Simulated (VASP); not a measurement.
The system is FeO (Wuestite).

```
CELL_PARAMETERS angstrom
2.15540 2.15540 4.31080
2.15540 -2.15540 0.00000
2.15540 2.15540 0.00000
ATOMIC_POSITIONS crystal
Fe 0.00000 0.00000 0.00000
Fe 0.50000 0.50000 0.00000
O 0.50000 0.00000 0.50000
O 0.00000 0.50000 0.50000
```

Program: VASP 6.6.1. Alike in all runs: task single point; level LDA; potentials or basis VASP PAW LDA potentials, release 64 (Fe, O); cell as given; k mesh 8 × 8 × 8; cutoff (eV) 520; smearing fermi-dirac 0.05 eV. Hardware: 1 thread of Intel(R) Xeon(R) Platinum 8488C (Sapphire Rapids) (shared host).

Question: Order these runs on this cell by their wall time, lowest first.
A. spin off
B. spin non-collinear, random start
C. spin collinear, random start

Answer: A (46 s), C (160 s), B (1800 s).

Caveats: the run breaks the cell's symmetry a little (some runs).
